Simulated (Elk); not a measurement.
Cd in Elk: convergence with k mesh

The system is Cd.

```
CELL_PARAMETERS angstrom
0.00000 2.21815 2.21815
2.21815 0.00000 2.21815
2.21815 2.21815 0.00000
ATOMIC_POSITIONS crystal
Cd 0.00000 0.00000 0.00000
```

This isn't the form of Cd at room conditions, which is hcp.

```yaml
Program: Elk 11.2.3 (patched build)
Task: convergence study
Functional: PBE
Potentials_or_basis: APW+lo
rgkmax: 8
k_mesh: 2 × 2 × 2
Occupations: fermi-dirac, width 0.05 eV
Spin: no spin polarisation
```

These are the settings of the first run; the series varies k mesh, with any setting tied to it.

Hardware: 4 threads of Arm Neoverse V2, with other jobs on the host.

| k mesh | energy less the tightest run, at zero smearing (meV/atom) | SCF cycles | CPU time (s) | peak memory (GiB) |
| --- | --- | --- | --- | --- |
| 2 × 2 × 2 | 1539.07 | 16 | 2.9 | 0.08 |
| 4 × 4 × 4 | -178.44 | 17 | 4 | 0.07 |
| 5 × 5 × 5 | 62.85 | 17 | 4.3 | 0.08 |
| 6 × 6 × 6 | 118.98 | 17 | 5.4 | 0.07 |
| 8 × 8 × 8 | 13.42 | 17 | 7.7 | 0.08 |
| 10 × 10 × 10 | 9.56 | 17 | 11 | 0.08 |
| 12 × 12 × 12 | 15.69 | 17 | 16 | 0.08 |
| 14 × 14 × 14 | 0.00 | 17 | 22 | 0.08 |

Not settled before the last step: the energy (to 1 meV/atom). Meshes of other sizes hit other points, so gaps and Fermi surfaces needn't settle smoothly. The tightest run that finished is the yardstick and may itself not be fully converged.

Caveat, for the tightest run too: some core charge leaks from the spheres.
